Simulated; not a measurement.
A run of the program:

File input.yaml:

```yaml
crystal:
  lattice:
    - [3.6801875022, 0.0, 0.0]
    - [-1.8400937511, 3.1871358676, 0.0]
    - [0.0, 0.0, 6.02366704]
  atoms:
    - { symbol: As, position: [0.3333333333, 0.6666666667, 0.25] }
    - { symbol: As, position: [0.6666666667, 0.3333333333, 0.75] }
    - { symbol: Ti, position: [0.0, 0.0, 0.0] }
    - { symbol: Ti, position: [0.0, 0.0, 0.5] }
hamiltonian:
  xc: pbe
  pseudopotentials: { kind: paw }
kpoints:
  mp_grid: { grid: [8, 8, 5] }
scf:
  occupations: { method: gaussian, width: 0.012 }
output:
  forces: true
  stress: true
  eigenvalues: true
  write_density: true
  write_potential: true
  elf: true
  volumetric_format: npy
```

Potentials or basis: built-in PAW.

The run is started by

```console
$ dft run input.yaml --threads 2 --pin off --max-ram 5632MiB --backend cpu --events-out ev --progress --plain --runs-dir out
```

Hardware: 2 threads of Intel(R) Xeon(R) Processor @ 2.50GHz (Skylake/Cascade Lake), on a shared host.

How long does it take, and how much memory?

It took 4.6 s on 2 threads of Intel(R) Xeon(R) Processor @ 2.50GHz (Skylake/Cascade Lake), with other jobs on the host, peak memory 0.42 GiB. Counts: scf iterations 6, plane waves 1389, k points 30, bands 33.
